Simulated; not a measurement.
Te4Mo3: do the settings matter for the field gradients?

Cell: a refined structure from the COD whose atoms were relaxed with PBE, the cell held.

```cif
data_Te4Mo3
_symmetry_space_group_name_H-M 'R-3:H'
_symmetry_Int_Tables_number 148
_cell_length_a 10.1790
_cell_length_b 10.1790
_cell_length_c 11.6740
_cell_angle_alpha 90.000
_cell_angle_beta 90.000
_cell_angle_gamma 120.000
loop_
_atom_site_label
_atom_site_type_symbol
_atom_site_symmetry_multiplicity
_atom_site_Wyckoff_symbol
_atom_site_fract_x
_atom_site_fract_y
_atom_site_fract_z
Te1 Te 6 c 0.0000 0.0000 0.2929
Te3 Te 18 f 0.2953 0.3329 0.5807
Mo Mo 18 f 0.5242 0.3515 0.4320
```

One atom of each set is listed; the run and its k-mesh use a cell of 14 atoms with edges of 7.05, 7.05, 7.05 Å.

Reference run. Computed with an electronic-structure code: DFT, PBE, plane waves and PAW (field gradients read without the response of the frozen cores, which leaves them typically 4 to 6 % off), scalar-relativistic, 420 eV cutoff, Γ-centred 4×4×4 k-points, Fermi–Dirac smearing 0.05 eV.

Question: The input is changed as follows: `total_charge`: not typed → -1; `scf.occupations.width`: 0.05 → 0.001. What happens to V_zz (10²¹ V/m²) and η?

Answer: 

```tsv
site	V_zz reference	η reference	V_zz changed	η changed
Te1	-8.00	0.00	-6.17	0.00
Te3	11.35	0.80	12.87	0.98
Mo	3.48	0.32	3.39	0.19
```

The largest change of V_zz is on Te1, from -8.00 to -6.17. The whole tensor moves most on Te3, by 3.58 along its most changed direction. In per cent, |V_zz| changes by -23 to +13 on Te, -3 on Mo (all sites that start above 2). Where |V_zz| stays above 0.1, η moves most on Te3, from 0.80 to 0.98. The changed cell holds a charge of -1 on a uniform background, so it isn't the neutral crystal. It has an odd number of electrons and no spin polarisation, so the extra carrier is shared by both spins and spread out, where a real one carries spin and can localise.

On the reference run: With no gap above 0.1 eV, as in a metal, the gradients converge slowly in k; expect changes of a tenth or more on a denser mesh. Without spin–orbit coupling the gradients at and beside Te can be off by some per cent, at some sites by more.

Of two timed runs behind this (inputs of 14 atoms), the shorter took 55 s of wall time and the longer 1.9 min, on one thread of Intel Xeon Platinum 8259CL (Skylake/Cascade Lake). Launch command: `dft run input.yaml --threads 1 --pin off --max-ram 3072MiB --backend cpu --events-out ev --progress --plain --runs-dir out`. The hosts were shared, and the program was a development build.
